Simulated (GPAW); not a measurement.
Crystal: PtS2.

```
CELL_PARAMETERS angstrom
3.54320 0.00000 0.00000
-1.77160 3.06850 0.00000
0.00000 0.00000 5.03880
ATOMIC_POSITIONS crystal
Pt 0.00000 0.00000 0.00000
S 0.66667 0.33333 0.77300
S 0.33333 0.66667 0.22700
```

| Quantity | Value |
| --- | --- |
| Program | GPAW 26.7.0 |
| Task | relaxation of cell and atoms |
| Functional | PBEsol |
| Potentials or basis | PAW data sets generated in the run's folder for this functional |
| Cutoff | 600 eV |
| Basis | pw |
| k mesh | 6 × 6 × 4 |
| Occupations | fermi-dirac, width 0.05 eV |
| Spin | no spin polarisation |

At the start: pressure 6.4 GPa; volume 18.26 Å³/atom.

Question: How do energy, volume and symmetry change on relaxing?

Answer: Over 15 steps the energy falls by 24.3 meV/atom and the volume is 17.66 Å³/atom (-3.3 %); space group P-3m1 (No. 164, to 0.05 Å).

Step by step:
| step | energy change (eV) | largest force (eV/Å) | pressure (GPa) | volume (Å³) |
| --- | --- | --- | --- | --- |
| 1 | 0.0000 | 0.9726 | 6.42 | 54.78 |
| 2 | -0.0403 | 0.6238 | 3.52 | 55.36 |
| 3 | -0.0652 | 0.1212 | -0.44 | 56.18 |
| 4 | -0.0659 | 0.0780 | -0.68 | 56.18 |
| 5 | -0.0674 | 0.0011 | -0.89 | 56.04 |
| 6 | -0.0684 | 0.0306 | -0.68 | 55.78 |
| 7 | -0.0687 | 0.0136 | -0.26 | 55.54 |
| 8 | -0.0688 | 0.0070 | -0.06 | 55.46 |
| 9 | -0.0689 | 0.0232 | 0.07 | 55.40 |
| 10 | -0.0691 | 0.0512 | 0.28 | 55.25 |
| 11 | -0.0696 | 0.0901 | 0.58 | 54.92 |
| 12 | -0.0705 | 0.1353 | 0.95 | 54.20 |
| 13 | -0.0715 | 0.1438 | 1.08 | 53.30 |
| 14 | -0.0724 | 0.0916 | 0.68 | 52.91 |
| 15 | -0.0730 | 0.0125 | 0.05 | 52.97 |

Final structure:
```xyz
3
Lattice="3.5694 0.0000 0.0000 -1.7847 3.0912 0.0000 0.0000 0.0000 4.8009" Properties=species:S:1:pos:R:3 pbc="T T T"
Pt    0.0000    0.0000    0.0000
S     1.7847    1.0304    3.6025
S     0.0000    2.0608    1.1984
```

Caveat: the real-space grid changes only in steps as the cell moves.

The PBEsol cell relaxation behind this (3 atoms in its input) took 4 min of wall time on one thread of Intel Xeon 6975P-C (Granite Rapids). The host was shared with other jobs, which can slow a run.
